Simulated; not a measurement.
## How the vibrations of SiC change with volume

The calculation used DFT PBEsol, scalar-relativistic, plane waves, PAW. Cutoff 420 eV, 12×12×12 k-points (Γ-centred), fixed occupations. No spin polarisation. Phonons by linear response, acoustic sum rule imposed.

The cell, relaxed at this level:
```
CELL_PARAMETERS angstrom
0.00000 2.17841 2.17841
2.17841 0.00000 2.17841
2.17841 2.17841 0.00000
ATOMIC_POSITIONS crystal
Si 0.00000 0.00000 0.00000
C 0.75000 0.75000 0.75000
```

Cells at 0.98 and 1.02 times the equilibrium volume were relaxed in shape and atoms as far as symmetry leaves them free; γ = −d ln ν / d ln V, modes matched by rank.

Task: Give the optical frequencies at Γ without the LO field (cm⁻¹) at the three volumes and the mode Grüneisen parameters.

Result:
```
0.98 V    V  1.02 V     γ  degeneracy
   805  787     769  1.13           3
```

Task: What pressures hold the two strained cells, and what bulk modulus follows?

Result: 4.66 GPa at 0.98 V and -4.22 GPa at 1.02 V, so B = −dP/d ln V ≈ 222 GPa.

Task: How does the gap respond?

Result: It is 1.23, 1.24 and 1.26 eV at 0.98, 1 and 1.02 V: dE_g/d ln V = 0.9 eV.

Task: And the dielectric constants (a third of the trace)?

Result: ε∞: 7.00, 7.06, 7.11; ε0: 10.3, 10.4, 10.5, in order of rising volume.

Cost: 6 runs of about 1.5 core-minutes in all, on AMD EPYC 7R43 (Zen 3) (shared hosts).